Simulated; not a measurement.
# CaAlSiH (P3m1): reference runs

Reference runs on CaAlSiH: the cell as given and a disturbed copy.

All numbers are computed with an electronic-structure code; they aren't measurements. Logs are shortened: lines on timing, memory, paths and dates and some standing lists are left out, and cuts for length are marked.

## (1) Starting point

Symmetry: P3m1, No. 156, trigonal system. Conventional cell: a = 4.143 Å, b = 4.143 Å, c = 4.698 Å, α = 90.00°, β = 90.00°, γ = 120.00°. Ca (site symmetry 3m) is surrounded by 3 H at 2.42 Å. Si (site symmetry 3m) is surrounded by 3 Al at 2.45 Å. Al (site symmetry 3m) has 1 H at 1.75 Å as nearest neighbours. Around H (site symmetry 3m) lie 1 Al at 1.75 Å.

The cell comes from a database or a generator and needn't be the stable form of this composition.

## (2) Single point, PBE

File input.yaml:

```yaml
crystal:
  lattice:
    - [4.1432802295, 0.0, 0.0]
    - [-2.0716401147, 3.5881859337, 0.0]
    - [0.0, 0.0, 4.698226]
  atoms:
    - { symbol: Ca, position: [0.0, 0.0, 0.999921] }
    - { symbol: Si, position: [0.3333333333, 0.6666666667, 0.565892] }
    - { symbol: Al, position: [0.6666666667, 0.3333333333, 0.457112] }
    - { symbol: H, position: [0.6666666667, 0.3333333333, 0.083775] }
hamiltonian:
  xc: pbe
  pseudopotentials: { kind: paw }
kpoints:
  mp_grid: { grid: [8, 8, 6] }
scf:
  occupations: { method: fermi_dirac, width: 0.05 }
output:
  forces: true
  stress: true
  eigenvalues: true
  write_density: true
  write_potential: true
  elf: true
  volumetric_format: npy
```

Potentials or basis: built-in PAW.

Command:

```
$ dft run input.yaml --threads 2 --pin off --max-ram 5120MiB --backend cpu --events-out ev --progress --plain --runs-dir out
```

The log of the run:

```text
Warning: RAYON_NUM_THREADS=2 ignored (pool sized by the plan → 2); use --threads N
Engine: dft, x86_64-unknown-linux-gnu
Pseudopotentials: kind: paw
Pseudopotential: Ca, paw, valence charge 10, recommended cutoff 420 eV (normal), Ca.paw
Pseudopotential: Si, paw, valence charge 4, recommended cutoff 420 eV (normal), Si.paw
Pseudopotential: Al, paw, valence charge 3, recommended cutoff 420 eV (normal), Al.paw
Pseudopotential: H, paw, valence charge 1, recommended cutoff 420 eV (normal), H.paw
Functional definition: PBE
  parameter kappa = 0.804
  parameter beta = 0.06672455060314922
  exchange = pbe_x(kappa = kappa, mu = beta*pi^2/3)
  correlation = pbe_c(beta = beta)
Crystal: 4 atoms, lattice volume = 69.848 Å³
Basis set: ecut = 420 eV, 1347 PW (Γ), exchange–correlation on 60×60×64 points (8 copies of the dense FFT grid, shifted against one another)
Bands: 13, of which v1, the nominal top of the filled ones, is band 9 counted from 1 (8 counted from 0)
Symmetry: 6 space group operations
Space group: P3m1 (ITA 156), of the structure as read, at distance tolerance 4.1e-5 Å
k-points: 50 of 384 (time reversal used)
Non-local potential: Ca, projectors of the file, l = 0: 3, l = 1: 2, l = 2: 2
Non-local potential: Si, projectors of the file, l = 0: 2, l = 1: 2, l = 2: 2
Non-local potential: Al, projectors of the file, l = 0: 2, l = 1: 2, l = 2: 1
Non-local potential: H, projectors of the file, l = 0: 2, l = 1: 1
PAW form: soft (Blöchl's): semilocal exchange-correlation on the pseudo side does not see the compensation charge
PAW one-centre angular grid: Ca, 110 points (default); XC on 64 Gauss nodes
PAW one-centre angular grid: Si, 110 points (default); XC on 64 Gauss nodes
PAW one-centre angular grid: Al, 110 points (default); XC on 64 Gauss nodes
PAW one-centre angular grid: H, 110 points (default); XC on 64 Gauss nodes
Initial density: superposition of atomic densities (neutral atoms: chi_scale 0, normalization atom), corrected by the library's trained network
Initial wavefunctions: pseudopotential atomic-orbital guess
Functional: x = pbe(κ = 0.804, μ = 0.2195149727645171), c = pbe(β = 0.06672455060314922)
SCF iter   1: F=—  HF=-3007.623805 eV  |F-HF|=—  |Δ(HF+E_count)|=         —  Δρ=3.11e-3  dr2=7.07e-3  ethr=1.77e-3  ⟨swp⟩=7.3  Hψ=4785  notcnv=0
preconditioner: auto → none  [insulator: Δε(μ)=0.371 eV  Ē_g=6.775 eV  σ=0.050 eV  W_gap=0.93  n_scr=8 (ndim 8)  ℏωp=14.1 eV  f_vac=0.000  D(μ)=0.01/eV (n_scr^D=0)  ε∞_Penn≈5.3]
SCF iter   2: F=—  HF=-3007.623009 eV  |F-HF|=—  |Δ(HF+E_count)|=   7.95e-4  Δρ=1.38e-3  dr2=1.36e-3  ethr=3.93e-5  ⟨swp⟩=1.9  Hψ=1161  notcnv=0
SCF iter   3: F=—  HF=-3007.623080 eV  |F-HF|=—  |Δ(HF+E_count)|=   7.08e-5  Δρ=4.05e-4  dr2=3.15e-4  ethr=7.56e-6  ⟨swp⟩=2.0  Hψ=868  notcnv=0
SCF iter   4: F=—  HF=-3007.622976 eV  |F-HF|=—  |Δ(HF+E_count)|=   1.04e-4  Δρ=9.96e-5  dr2=7.98e-6  ethr=1.75e-6  ⟨swp⟩=2.3  Hψ=919  notcnv=0
SCF iter   5: F=—  HF=-3007.623020 eV  |F-HF|=—  |Δ(HF+E_count)|=   4.40e-5  Δρ=2.92e-5  dr2=1.12e-6  ethr=4.44e-8  ⟨swp⟩=2.2  Hψ=968  notcnv=0
SCF iter   6: F=-3007.623020 eV  HF=-3007.623020 eV  |F-HF|=1.62e-9  |Δ(HF+E_count)|=   2.53e-7  Δρ=1.02e-5  dr2=6.32e-8  ethr=5.56e-10  ⟨swp⟩=6.2  Hψ=4186  notcnv=0
SCF 1 converged in 6 iterations: F = -3007.623020 eV  dr2 = 6.32e-8
SCF converged after 6 iterations
Free energy (F): -3007.623020 eV
Harris-Foulkes:  -3007.623020 eV  (|F-HF|=1.62e-9)
Internal energy: -3007.622861 eV  (E = F + TS)
E sigma→0 (E₀):  -3007.622941 eV
Entropy (-TS):   -0.000159 eV (-0.040 meV/atom)
Fermi energy:    6.971497 eV
--- Per-component energies (eV) ---
  E_band       = -134.901066
  E_kinetic    = 354.530952
  E_local      = -829.711142  (includes V_loc(G=0)·N_el)
  E_nonlocal   = 101.474903
  E_hartree    = 284.555937
  E_xc         = -241.428344
  E_vxc        = -258.899414  (∫ρ·V_xc dr)
  E_paw        = -1839.155577  (= ΣΔE_a)
  E_vpaw       = -71.406675  (= ΣTr[D̂ρ^β])
  E_aug_tail   = -0.001208  (compensation charges beyond the density's cutoff)
  E_ewald      = -837.888383
  E_smearing   = -0.000159  (= −TS)
  E_closure    = -0.000000  (closes the sum)
  Σ components = -3007.623020   (vs F -3007.623020, Δ=0.00e0)
--- Forces (eV/Å), atoms counted from 1 ---
  atom   1  Ca     0.00000000     0.00000000    -0.00482230
  atom   2  Si     0.00000000    -0.00000000     0.00112069
  atom   3  Al     0.00000000     0.00000000     0.00412337
  atom   4  H     -0.00000000    -0.00000000    -0.00046326
  max |Σ_I F_I| component: 4.15e-5 eV/Å
--- Stress (GPa, compression-positive) ---
       -0.012878       0.000000       0.000000
        0.000000      -0.012878       0.000000
        0.000000       0.000000      -0.006717
  P = ⅓ Tr σ = -0.0108 GPa (-0.108 kbar)
--- Band table (eV; the first three rows and the last of 50) ---
  k-point 0: bands = ["-34.3574", "-15.4254", "-15.3282", "-15.3282", "-3.0890", "2.2861", "4.9603", "5.9548", "5.9548", "8.3841", "9.4480", "9.4480", "10.2786"]
  k-point 1: bands = ["-34.3573", "-15.4301", "-15.3279", "-15.3279", "-2.9575", "1.6988", "5.5178", "6.0484", "6.0484", "8.5873", "8.9272", "8.9272", "10.2054"]
  k-point 2: bands = ["-34.3571", "-15.4394", "-15.3273", "-15.3273", "-2.6387", "0.7708", "6.2691", "6.2691", "6.3941", "8.4387", "8.4387", "9.0244", "9.4706"]
  k-point 49: bands = ["-34.3516", "-15.4264", "-15.3902", "-15.3669", "-0.5516", "0.6963", "2.3035", "3.5014", "4.9622", "8.4236", "10.1337", "10.7842", "10.9523"]
```

It took 5.9 s on 2 threads of Intel Xeon at 2.70GHz, shared host; peak memory 0.4 GiB.

What came out:

```yaml
Free_energy: -3007.6230 eV
Pressure: 0.0 GPa
Largest_force: 0.005 eV/Å
Band_gap_on_the_k_mesh: 0.38 eV, indirect (least direct gap 1.24 eV)
```

Forces on the atoms (eV/Å):
```
Ca   0.000  0.000 -0.005
Si   0.000  0.000  0.001
Al   0.000  0.000  0.004
H    0.000  0.000  0.000
```

Levels at points of the mesh, in eV from the valence-band top:
| k point | band 6 | band 7 | band 8 | band 9 | band 10 | band 11 | band 12 | band 13 |
| --- | --- | --- | --- | --- | --- | --- | --- | --- |
| (0.00, 0.00, 0.00) | -4.55 | -1.87 | -0.88 | -0.88 | 1.55 | 2.61 | 2.61 | 3.44 |
| (0.00, 0.00, -0.50) | -6.50 | -0.43 | -0.43 | 0.00 | 1.45 | 1.45 | 2.27 | 2.27 |
| (0.00, -0.50, 0.00) | -6.71 | -3.25 | -1.85 | -0.86 | 0.38 | 1.98 | 2.38 | 2.56 |
| (0.00, -0.50, -0.50) | -5.99 | -4.70 | -2.09 | -2.03 | 1.08 | 2.69 | 3.97 | 3.98 |

A k mesh can miss the band edges. Expect the measured gap to be larger: semilocal functionals such as PBE lack the derivative discontinuity.

## (3) Single point, PBE (atoms moved at random, drawn with an rms of 0.05 Å)

File input.yaml:

```yaml
crystal:
  lattice:
    - [4.1432802295, 0.0, 0.0]
    - [-2.0716401147, 3.5881859337, 0.0]
    - [0.0, 0.0, 4.698226]
  atoms:
    - { symbol: Ca, position: [-0.004478, -0.005725, 0.993657] }
    - { symbol: Si, position: [0.336543, 0.668266, 0.568271] }
    - { symbol: Al, position: [0.658917, 0.333495, 0.460447] }
    - { symbol: H, position: [0.67816, 0.331977, 0.094821] }
hamiltonian:
  xc: pbe
  pseudopotentials: { kind: paw }
kpoints:
  mp_grid: { grid: [8, 8, 6] }
scf:
  occupations: { method: fermi_dirac, width: 0.05 }
output:
  forces: true
  stress: true
  eigenvalues: true
  write_density: true
  write_potential: true
  elf: true
  volumetric_format: npy
```

Potentials or basis: built-in PAW.

Command:

```
$ dft run input.yaml --threads 2 --pin off --max-ram 5120MiB --backend cpu --events-out ev --progress --plain --runs-dir out
```

The log of the run:

```text
Warning: RAYON_NUM_THREADS=2 ignored (pool sized by the plan → 2); use --threads N
[... 11 set-up lines as earlier in the session ...]
Crystal: 4 atoms, lattice volume = 69.848 Å³
Basis set: ecut = 420 eV, 1347 PW (Γ), exchange–correlation on 60×60×64 points (8 copies of the dense FFT grid, shifted against one another)
Bands: 13, of which v1, the nominal top of the filled ones, is band 9 counted from 1 (8 counted from 0)
Symmetry: 1 space group operations
Space group: P1 (ITA 1), of the structure as read, at distance tolerance 4.1e-5 Å
k-points: 196 of 384 (time reversal used)
[... 10 set-up lines as earlier in the session ...]
[... 11 lines left out ...]
SCF converged after 6 iterations
Free energy (F): -3007.604315 eV
Harris-Foulkes:  -3007.604315 eV  (|F-HF|=1.51e-9)
Internal energy: -3007.604084 eV  (E = F + TS)
E sigma→0 (E₀):  -3007.604200 eV
Entropy (-TS):   -0.000230 eV (-0.058 meV/atom)
Fermi energy:    6.934555 eV
--- Per-component energies (eV) ---
  E_band       = -135.030877
  E_kinetic    = 354.788321
  E_local      = -830.363826  (includes V_loc(G=0)·N_el)
  E_nonlocal   = 101.550987
  E_hartree    = 284.720398
  E_xc         = -241.514946
  E_vxc        = -259.009301  (∫ρ·V_xc dr)
  E_paw        = -1839.189954  (= ΣΔE_a)
  E_vpaw       = -71.437894  (= ΣTr[D̂ρ^β])
  E_aug_tail   = -0.001220  (compensation charges beyond the density's cutoff)
  E_ewald      = -837.593845
  E_smearing   = -0.000230  (= −TS)
  E_closure    = 0.000000  (closes the sum)
  Σ components = -3007.604315   (vs F -3007.604315, Δ=0.00e0)
--- Forces (eV/Å), atoms counted from 1 ---
  atom   1  Ca     0.01144677     0.04911029     0.13154881
  atom   2  Si    -0.34128191    -0.05656171     0.03071306
  atom   3  Al     0.42512534    -0.00083068     0.04817226
  atom   4  H     -0.09529281     0.00828181    -0.21048962
  max |Σ_I F_I| component: 5.55e-5 eV/Å
--- Stress (GPa, compression-positive) ---
        0.034868      -0.401469      -0.117361
       -0.401467       0.305440       0.026581
       -0.117362       0.026576       0.805180
  P = ⅓ Tr σ = 0.3818 GPa (3.818 kbar)
--- Band table (eV; the first three rows and the last of 196) ---
  k-point 0: bands = ["-34.3614", "-15.4298", "-15.3345", "-15.3299", "-3.1005", "2.2602", "4.9651", "5.8587", "6.0304", "8.3873", "9.3410", "9.5331", "10.2647"]
  k-point 1: bands = ["-34.3613", "-15.4345", "-15.3343", "-15.3296", "-2.9698", "1.6815", "5.5106", "5.9514", "6.1268", "8.5833", "8.8530", "8.9948", "10.1919"]
  k-point 2: bands = ["-34.3611", "-15.4438", "-15.3337", "-15.3290", "-2.6531", "0.7623", "6.1544", "6.3151", "6.4216", "8.3848", "8.4985", "9.0179", "9.4714"]
  k-point 195: bands = ["-34.3562", "-15.4324", "-15.4053", "-15.3498", "-0.8798", "0.7556", "2.1230", "4.7605", "4.8238", "7.9332", "9.4965", "10.7679", "10.8438"]
```

rho_z.tsv:

```text
# z_ang	rho[e/angstrom^3]
# format = dft-planar-average/11
# lattice	4.143280230	0.000000000	0.000000000
# lattice	-2.071640115	3.588185934	0.000000000
# lattice	0.000000000	0.000000000	4.698226000
# sites	4
# site	20	-0.006693469	-0.020542364	4.668425152
# site	14	0.009985305	2.397862661	2.669865587
# site	13	2.039196159	1.196642068	2.163284067
# site	1	2.122070050	1.191195202	0.445490488
0.000000	6.068908e-1
0.146820	5.791460e-1
0.293639	5.032259e-1
0.440459	3.968964e-1
0.587278	2.866325e-1
0.734098	2.012147e-1
[... 24 lines left out ...]
4.404587	5.000784e-1
4.551406	5.790899e-1
```

v_z.tsv:

```text
# z_ang	v_es[eV]	v_tot[eV]
# format = dft-planar-average/11
# xc	pbe
# density_cutoff_ev	1680
# datasets	Ca=:simpson_from_first_knot:soft	Si=:simpson_from_first_knot:soft	Al=:simpson_from_first_knot:soft	H=:simpson_from_first_knot:soft
# lattice	4.143280230	0.000000000	0.000000000
# lattice	-2.071640115	3.588185934	0.000000000
# lattice	0.000000000	0.000000000	4.698226000
# sites	4
# site	20	-0.006693469	-0.020542364	4.668425152
# site	14	0.009985305	2.397862661	2.669865587
# site	13	2.039196159	1.196642068	2.163284067
# site	1	2.122070050	1.191195202	0.445490488
0.000000	-9.833938e-1	-1.098045e1
0.146820	-9.324139e-1	-1.094606e1
0.293639	-3.774623e-1	-1.021625e1
0.440459	8.731765e-1	-8.594029e0
0.587278	2.726678e0	-6.231851e0
0.734098	4.657814e0	-3.782043e0
[... 24 lines left out ...]
4.404587	4.353915e-1	-9.093176e0
4.551406	-5.777847e-1	-1.040377e1
```

Run time: 21 s. Hardware: 2 threads of Intel Xeon at 2.70GHz, shared host; peak memory 0.52 GiB.

Results:

| Quantity | Value |
| --- | --- |
| Free energy | -3007.6043 eV |
| Pressure | 0.4 GPa |
| Largest force | 0.428 eV/Å |
| Band gap on the k mesh | 0.29 eV, indirect (least direct gap 1.05 eV) |

Forces on the atoms (eV/Å):
```
Ca   0.011  0.049  0.132
Si  -0.341 -0.057  0.031
Al   0.425 -0.001  0.048
H   -0.095  0.008 -0.210
```
